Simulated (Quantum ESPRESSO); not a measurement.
Runs of Quantum ESPRESSO 7.5 on SiTe2. The structure is trigonal, space group P-3m1 (No. 164). The conventional cell has a = 3.800 Å, b = 3.800 Å, c = 7.079 Å, α = 90.00°, β = 90.00°, γ = 120.00°. Te (site symmetry 3m) is surrounded by 3 Si at 2.72 Å. Si (site symmetry -3m) has 6 Te at 2.72 Å as nearest neighbours. The cell comes from a database or a generator and needn't be the stable form of this composition.

```csv
task,level,potentials or basis,cell,smearing,ASE optimiser,dispersion computed by,form of the LDA correlation,gap on the mesh (eV),pressure (GPa),V0 of scaled cells (Å³/atom),relaxed volume (Å³/atom),B0 (GPa),largest force (eV/Å)
relaxation of cell and atoms,PBEsol+D4,GBRV 1.5 PBEsol,relaxed,fermi-dirac 0.05 eV,BFGS,dftd4 4.3.1 through ASE,-,none,-0.1,-,25.33,-,0.01
relaxation of cell and atoms,PBEsol+D3,GBRV 1.5 PBEsol,relaxed,fermi-dirac 0.05 eV,LBFGS,-,-,none,0.0,-,26.18,-,-
relaxation of cell and atoms,PBEsol+D3(BJ),GBRV 1.5 PBEsol,relaxed,fermi-dirac 0.05 eV,BFGS,-,-,none,0.0,-,24.37,-,0.01
band structure,LDA,GBRV 1.5 LDA,as given,fermi-dirac 0.05 eV,-,-,PZ81,none,(b),-,-,-,0.04
relaxation of cell and atoms,PBEsol,GBRV 1.5 PBEsol,relaxed,fermi-dirac 0.05 eV,LBFGS,-,-,none,-0.1,-,27.13,-,0.02
band structure,PBEsol,GBRV 1.5 PBEsol,as given,fermi-dirac 0.05 eV,-,-,-,none,(a),-,-,-,0.11
equation of state,LDA,GBRV 1.5 LDA,as given,fermi-dirac 0.05 eV,-,-,PZ81,-,-,28.28,-,61,-
phonons,PBEsol,GBRV 1.5 PBEsol,relaxed,cold 0.2 eV,-,-,-,none,0.0,-,-,-,-
equation of state,PBEsol,GBRV 1.5 PBEsol,as given,fermi-dirac 0.05 eV,-,-,-,-,-,28.76,-,59,-
```

Alike in all rows: no spin polarisation; k mesh 8 × 8 × 4; cutoff (eV) 612.

Fill in the values left out.

(a) -1.4; (b) -2.4.

Caveats: this functional lacks dispersion, which binds the layers, so the pressure and a relaxed spacing across them are unreliable (some runs); the cell was scaled at fixed shape and fractional positions, which overstates the stiffness of a crystal with free parameters, most of all of layers and chains (some runs); the volume moved by over 15 % at a fixed basis, so the end points are rough (some runs); the mesh is thin for the phonons of a metal (some runs); the layers were relaxed without a dispersion term, so their spacing and the soft interlayer modes are unreliable (some runs).

A k mesh can miss the band edges, and the runs leave out spin-orbit coupling on Te.

A gap of «none» marks a metal or a gap under the smearing width.

Not every run made on this cell is shown here.

Time and hardware: 9 timed runs behind this needed 36 s to 12 min of wall time each (median 3.6 min), on 1 to 2 threads or MPI ranks of various Arm Neoverse and Intel Xeon processors. Of these: PBEsol band structure (3 atoms), 36 s on 2 MPI ranks; LDA equation of state (3 atoms), 1.7 min on 2 MPI ranks; PBEsol equation of state (3 atoms), 1.8 min on 2 MPI ranks; PBEsol+D3 cell relaxation (3 atoms), 3.6 min on 2 MPI ranks; PBEsol cell relaxation (3 atoms), 4 min on 2 MPI ranks; PBEsol phonon run, 12 min on one thread. Each time covers all that its run computed. The hosts were shared, so the times are rough.
